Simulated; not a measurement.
# BaTiO3 (P1): band structure with r2SCAN+U

Aim: the band structure of BaTiO3 with r2SCAN+U.

Program: an electronic-structure code. These are calculated values, not measurements. Logs are shortened: lines on timing, memory, paths and dates and some standing lists are left out, and cuts for length are marked.

### Step 1. The structure

The typed cell holds 10 atoms: a = 5.655 Å, b = 5.655 Å, c = 5.670 Å, α = 60.09°, β = 60.09°, γ = 60.00°.

### Step 2. Band structure, r2SCAN+U

File input.yaml:

```yaml
crystal:
  lattice:
    - [2.82766816, -4.89766492, 0.0]
    - [5.65533632, 0.0, 0.0]
    - [2.82766816, -1.63255497, 4.63546322]
  atoms:
    - { symbol: Ba, position: [0.91779247, 0.96775091, 0.97383736] }
    - { symbol: Ba, position: [0.57742951, 0.65455723, 0.34893146] }
    - { symbol: Ti, position: [0.85544443, 0.70465259, 0.78240916] }
    - { symbol: Ti, position: [0.2254501, 0.19420324, 0.34593407] }
    - { symbol: O, position: [0.10783783, 0.46592468, 0.94251724] }
    - { symbol: O, position: [0.52682404, 0.06235204, 0.36075773] }
    - { symbol: O, position: [0.62664548, 0.39895374, 0.01956568] }
    - { symbol: O, position: [0.86136909, 0.0487807, 0.56098022] }
    - { symbol: O, position: [0.50457995, 0.98889507, 0.05291614] }
    - { symbol: O, position: [0.8179271, 0.5352298, 0.54825093] }
hamiltonian:
  xc: r2scan
  pseudopotentials: { kind: paw }
  hubbard: { sites: [{ species: Ti, l: d, u_eff: 5.0 }] }
kpoints:
  mp_grid: { grid: [6, 6, 6] }
  band_path:
    path:
      - [[0.0, 0.0, 0.0], [0.0, -0.5, 0.0], [0.4987152748, -0.2506423626, 0.2493576374]]
      - [[0.2506423626, -0.2506423626, 0.5], [0.0, 0.0, 0.5], [0.0, 0.0, 0.0], [0.3746788187, -0.3746788187, 0.0]]
      - [[0.3746788187, -0.2506423626, 0.3746788187], [0.5, 0.0, 0.5], [0.3759635439, 0.0, 0.6253211813], [0.0, 0.0, 0.5]]
      - [[0.0, -0.5, 0.0], [0.0, -0.3759635439, 0.3746788187]]
    npoints: 10
scf:
  occupations: { method: fermi_dirac, width: 0.05 }
  n_extra_bands: 25
output:
  forces: true
  stress: true
  eigenvalues: true
  fatbands: false
```

Potentials or basis: built-in PAW.

The run is started by

```bash
$ dft run input.yaml --threads 4 --pin off --max-ram 11264MiB --backend cpu --events-out ev --progress --plain --runs-dir out
```

Standard output:

```text
Warning: RAYON_NUM_THREADS=4 ignored (pool sized by the plan → 4); use --threads N
Ba: projections on atomic orbitals take those of the free atom [Kr 4d10] 5s2 5p6 6s2, of charge +0.00 (hamiltonian.pseudopotentials.projection_atoms); the dataset's partial waves leave at most 9.7e-6 of an orbital's norm unspanned inside its sphere
Ti: projections on atomic orbitals take those of the free atom [Ne] 3s2 3p6 3d2 4s2, of charge +0.00 (hamiltonian.pseudopotentials.projection_atoms); the dataset's partial waves leave at most 4.1e-7 of an orbital's norm unspanned inside its sphere
O: projections on atomic orbitals take those of the free atom [He] 2s2 2p4, of charge +0.00 (hamiltonian.pseudopotentials.projection_atoms); the dataset's partial waves leave at most 1.9e-8 of an orbital's norm unspanned inside its sphere
scf.n_extra_bands = 25 over 40 filled bands (N_el = 80.0): the run solves 65 bands
Engine: dft, aarch64-unknown-linux-gnu
Pseudopotentials: kind: paw
Pseudopotential: Ba, paw, valence charge 10, recommended cutoff 500 eV (meta_gga), Ba.paw
Pseudopotential: Ti, paw, valence charge 12, recommended cutoff 500 eV (meta_gga), Ti.paw
Pseudopotential: O, paw, valence charge 6, recommended cutoff 500 eV (meta_gga), O.paw
Functional definition: r2SCAN
  parameter k0 = 0.174
  parameter k1 = 0.065
  parameter a1 = 4.9479
  exchange = r2scan_x(k0 = k0, k1 = k1, a1 = a1)
  correlation = r2scan_c
Crystal: 10 atoms, lattice volume = 128.393 Å³
Basis set: ecut = 500 eV, 3287 PW (Γ), exchange–correlation on 180×180×180 points (64 copies of the dense FFT grid, shifted against one another)
Bands: 65, of which v1, the nominal top of the filled ones, is band 40 counted from 1 (39 counted from 0)
Symmetry: 1 space group operations
Space group: P1 (ITA 1), of the structure as read, at distance tolerance 5.0e-5 Å
k-points: 112 of 216 (time reversal used)
Non-local potential: Ba, projectors of the file, l = 0: 3, l = 1: 2, l = 2: 2, l = 3: 2
Non-local potential: Ti, projectors of the file, l = 0: 3, l = 1: 2, l = 2: 3, l = 3: 1
Non-local potential: O, projectors of the file, l = 0: 2, l = 1: 2, l = 2: 1
PAW form: soft (Blöchl's): semilocal exchange-correlation on the pseudo side does not see the compensation charge
PAW frozen core: Ba, regenerated for the run's functional (the file was generated under x = pbe(κ = 0.804, μ = 0.2195149727645171), c = pbe(β = 0.06672455060314922))
[... 38 lines left out ...]
  E_hartree    = 2097.659085
  E_xc         = -961.628042
  E_vxc        = -1226.757517  (∫ρ·V_xc dr)
  E_hubbard    = 8.666666  (on-site DFT+U / exact-exchange correction)
  E_vhub       = 5.538773  (the Hubbard potential's part of the band-sum identity)
  E_paw        = -13583.833374  (= ΣΔE_a)
  E_vpaw       = -658.595999  (= ΣTr[D̂ρ^β])
  E_aug_tail   = 0.006338  (compensation charges beyond the density's cutoff)
  E_vtau       = 75.374796  (kinetic-family band-sum trace: ∫τ·v_τ [+ j·A + Jᵃ·Aᵃ] dr)
  E_ewald      = -5126.815596
  E_core_change = -0.557728  (= ΣΔE_core)
  E_smearing   = -0.000007  (= −TS)
  E_closure    = -0.000000  (closes the sum)
  Σ components = -20332.537060   (vs F -20332.537060, Δ=0.00e0)
--- Forces (eV/Å), atoms counted from 1 ---
  atom   1  Ba    10.49120848    -9.90283053    -0.81785829
  atom   2  Ba   -18.22636244     3.66756814    10.40427213
  atom   3  Ti   -10.49131648     5.47563289    -1.45900442
  atom   4  Ti     2.36595256    10.85501701    -5.33834805
  atom   5  O     -0.35880872    -2.89584707     1.05775621
  atom   6  O      4.82081912    -6.88207333     8.46398335
  atom   7  O      4.59807674     2.32018188    -0.11863050
  atom   8  O      1.37498342    -1.43026074    -4.90031273
  atom   9  O      1.05700178    10.52677688    -9.30787192
  atom  10  O      4.36845691   -11.73419450     2.01604605
  max |Σ_I F_I| component: 3.18e-5 eV/Å
--- Stress (GPa, compression-positive) ---
       62.751156      -2.408869      -7.350588
       -2.408844      67.521809     -21.665700
       -7.350591     -21.665662      67.078022
  P = ⅓ Tr σ = 65.7837 GPa (657.837 kbar)
--- Band table (eV; the first three rows and the last of 112) ---
  k-point 0: bands = ["-49.8350", "-49.1639", "-25.8116", "-25.0671", "-24.9444", "-24.6975", "-24.5961", "-24.4156", "-17.2492", "-14.8946", "-10.4459", "-8.8867", "-8.1284", "-7.5357", "-7.2751", "-6.0804", "-2.5106", "-0.9662", "-0.6141", "-0.1895", "1.1180", "1.6576", "4.0702", "5.6157", "5.7867", "6.3094", "6.7648", "7.0010", "7.1660", "7.5242", "7.5949", "7.8626", "8.0152", "8.3384", "8.8522", "9.2175", "9.8051", "10.6503", "11.4615", "11.9581", "13.1823", "13.3315", "13.8017", "14.1139", "14.5707", "14.6651", "15.2025", "15.5911", "15.8516", "16.5561", "16.7492", "17.2787", "17.5985", "18.1391", "18.8906", "19.3442", "19.9805", "20.3336", "20.6971", "21.1377", "21.4976", "21.7705", "21.9529", "22.2184", "22.3458"]
  k-point 1: bands = ["-49.8349", "-49.1638", "-25.8118", "-25.0672", "-24.9441", "-24.6985", "-24.5965", "-24.4157", "-17.2199", "-14.9307", "-10.4446", "-8.9483", "-8.0523", "-7.5509", "-7.3291", "-6.0136", "-2.4488", "-0.9921", "-0.6271", "-0.0808", "1.1671", "1.5924", "4.1344", "5.4766", "5.7128", "6.2247", "6.6052", "7.0078", "7.1012", "7.3705", "7.7058", "7.9335", "8.1050", "8.3823", "8.8066", "9.1942", "9.9506", "10.5881", "11.3918", "11.8762", "13.1831", "13.3886", "13.8011", "14.1856", "14.6092", "14.6826", "15.0902", "15.5269", "15.7668", "16.6443", "16.9590", "17.3206", "17.7420", "18.2260", "19.0598", "19.4824", "19.7212", "20.3745", "20.8304", "21.1323", "21.5373", "21.8221", "21.9111", "22.2178", "22.3765"]
  k-point 2: bands = ["-49.8349", "-49.1637", "-25.8123", "-25.0674", "-24.9436", "-24.7003", "-24.5973", "-24.4160", "-17.1578", "-15.0071", "-10.4422", "-9.0493", "-7.9184", "-7.5791", "-7.4308", "-5.8909", "-2.3241", "-1.0195", "-0.6429", "0.1211", "1.2182", "1.4950", "4.2477", "5.2213", "5.5662", "6.1908", "6.3690", "6.8414", "7.0720", "7.2057", "7.6620", "8.0664", "8.1843", "8.4531", "8.7303", "9.2610", "10.1593", "10.4597", "11.3042", "11.7435", "13.2429", "13.5179", "13.7666", "14.2504", "14.6509", "14.7816", "14.9897", "15.4151", "15.6172", "16.7690", "17.2802", "17.5205", "18.0470", "18.1855", "19.0360", "19.7802", "19.9651", "20.2077", "20.8732", "21.3132", "21.6437", "21.7695", "21.9788", "22.2169", "22.3890"]
  k-point 111: bands = ["-49.8349", "-49.1638", "-25.8115", "-25.0665", "-24.9440", "-24.6993", "-24.6012", "-24.4158", "-17.1767", "-14.9279", "-10.4952", "-9.1221", "-8.1132", "-7.6123", "-7.2731", "-5.7503", "-2.4466", "-0.7748", "-0.5304", "-0.1217", "1.0946", "1.8829", "4.3811", "5.0082", "5.7079", "6.0490", "6.4588", "6.8949", "7.0936", "7.4179", "7.6606", "7.7338", "8.1241", "8.3172", "8.4607", "9.3289", "9.5165", "10.7065", "11.4475", "11.9114", "13.1503", "13.3020", "13.8068", "14.0865", "14.5970", "14.9224", "15.1547", "15.5392", "15.8872", "16.4228", "16.9914", "17.8469", "18.5255", "18.7053", "19.2099", "19.2551", "19.5228", "20.3806", "21.1491", "21.2722", "21.4052", "21.9052", "22.0618", "22.2601", "22.4698"]
Occupation matrices written to <dir>
```

occupation_matrices:

```text
# The occupation matrices of the corrected shells as a run of the program 0.0.0 ended. An entry of
# hamiltonian.hubbard.sites starts from them by `starting_ns: <path of this file>`, where that key's refused
# combinations let it.
# Free energy -20332.537060 eV.
[... 34 lines left out ...]
  site3_d:
    matrix:
      - [0.16624661843971558, -0.0022983224355318534, 0.01425408471102376, 0.12242140756732678, 0.018512325408613826]
      - [-0.0022983224355318534, 0.1903487817056189, 0.02268850025815233, 0.00515399897448286, 0.016847525676970225]
      - [0.01425408471102376, 0.02268850025815233, 0.23340959211789178, -0.005953877003791268, 0.035972215280836654]
      - [0.12242140756732678, 0.00515399897448286, -0.005953877003791268, 0.28831119389758186, 0.021215772233044196]
      - [0.018512325408613826, 0.016847525676970225, 0.035972215280836654, 0.021215772233044196, 0.2747294529303108]
```

Wall time 2.9 min (4 threads of Arm Neoverse N1, shared host); peak memory 1.8 GiB.

Results:

```
Free energy             : -20332.5371 eV
Pressure                : 65.8 GPa
Largest force           : 21.305 eV/Å
Band gap on the k mesh  : 1.04 eV, indirect (least direct gap 1.11 eV)
Band gap along the path : 1.09 eV, indirect (least direct gap 1.11 eV)
```

Forces on the atoms (eV/Å):
```
Ba   10.491  -9.903  -0.818
Ba  -18.226   3.668  10.404
Ti  -10.491   5.476  -1.459
Ti    2.366  10.855  -5.338
O    -0.359  -2.896   1.058
O     4.821  -6.882   8.464
O     4.598   2.320  -0.119
O     1.375  -1.430  -4.900
O     1.057  10.527  -9.308
O     4.368 -11.734   2.016
```

Stress tensor (GPa, compression positive):
```
 62.75  -2.41  -7.35
 -2.41  67.52 -21.67
 -7.35 -21.67  67.08
```

Levels at the corners of the path, in eV from the valence-band top:
| point | band 38 | band 39 | band 40 | band 41 | band 42 | band 43 |
| --- | --- | --- | --- | --- | --- | --- |
| Γ | -1.39 | -0.58 | -0.09 | 1.14 | 1.29 | 1.76 |
| L | -1.47 | -0.28 | 0.00 | 1.11 | 1.44 | 1.72 |
| B1 | -1.76 | -0.58 | -0.21 | 1.14 | 1.48 | 1.87 |
| B | -1.78 | -0.65 | -0.27 | 1.28 | 1.39 | 1.84 |
| Z | -1.65 | -0.78 | -0.34 | 1.24 | 1.58 | 1.66 |
| Γ | -1.39 | -0.58 | -0.09 | 1.14 | 1.29 | 1.76 |
| X | -1.59 | -0.59 | -0.15 | 1.13 | 1.42 | 1.80 |
| Q | -1.80 | -0.56 | -0.18 | 1.10 | 1.52 | 1.79 |
| F | -1.80 | -0.90 | -0.33 | 1.15 | 1.51 | 1.81 |
| P1 | -1.77 | -0.87 | -0.35 | 1.22 | 1.45 | 1.87 |
| Z | -1.65 | -0.78 | -0.34 | 1.24 | 1.58 | 1.66 |
| L | -1.47 | -0.28 | 0.00 | 1.11 | 1.44 | 1.72 |
| P | -1.51 | -0.49 | -0.29 | 1.36 | 1.41 | 1.84 |

Eigenvalues of the final occupation matrices:
```
  site  spin  trace               eigenvalues
site 1     1   1.21  0.15 0.19 0.24 0.29 0.33
site 2     1   1.15  0.09 0.18 0.22 0.29 0.37
```

Caveat: the pressure on the cell as given is tens of GPa; spin-orbit coupling is left out, which moves the levels of the heavy elements; the PAW data sets come from PBE, with cores solved anew for the run's functional, which leaves a small shift of forces and pressure; forces of over 1 eV/Å show positions far from the minimum, so gaps and moduli don't describe the material at rest.
